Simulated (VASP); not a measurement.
The system is NbPd3.

```xyz
4
Lattice="0.0000 3.9255 0.0000 3.9255 0.0000 0.0000 1.9628 1.9628 -3.9875" Properties=species:S:1:pos:R:3 pbc="T T T"
Nb    0.0000    0.0000    0.0000
Pd    1.9628    3.9255   -1.9938
Pd    3.9255    1.9628   -1.9938
Pd    1.9628    1.9628    0.0000
```

| Property | Result |
| --- | --- |
| Program | VASP 6.6.1 |
| Task | relaxation of cell and atoms |
| Functional | PBE |
| Potentials or basis | VASP PAW PBE potentials, release 64 (Nb_sv, Pd) |
| Cutoff | 600 eV |
| k mesh | 8 × 8 × 8 |
| Occupations | fermi-dirac, width 0.1 eV |
| Spin | no spin polarisation |

At the start: pressure 2.9 GPa; volume 15.36 Å³/atom.

Task: How do energy, volume and symmetry change on relaxing?

Result: Over 6 steps the energy falls by 2.5 meV/atom and the volume is 15.58 Å³/atom (+1.4 %); space group I4/mmm (No. 139, to 0.05 Å).

The path:
```
step  energy change (eV)  largest force (eV/Å)  pressure (GPa)  volume (Å³)
   1              0.0000                0.0000            2.93        61.45
   2              0.0164                0.0000           -4.89        63.98
   3             -0.0087                0.0000           -0.15        62.37
   4             -0.0087                0.0000           -0.09        62.35
   5             -0.0097                0.0000           -0.01        62.33
   6             -0.0099                0.0000            0.03        62.32
```

Final structure:
```yaml
crystal:
  lattice:
    - [0.00000, 3.93150, 0.00000]
    - [3.93150, 0.00000, 0.00000]
    - [1.96575, 1.96575, -4.03159]
  atoms:
    - { symbol: Nb, position: [0.00000, 0.00000, 0.00000] }
    - { symbol: Pd, position: [0.75000, 0.25000, 0.50000] }
    - { symbol: Pd, position: [0.25000, 0.75000, 0.50000] }
    - { symbol: Pd, position: [0.50000, 0.50000, 0.00000] }
```

The PBE cell relaxation behind this (4 atoms in its input) needed 6.3 min on one MPI rank of Intel Xeon 6975P-C (Granite Rapids). Launch command: `mpirun -np 1 vasp_std > vasp.out`. The host was shared with other jobs, which can slow a run.
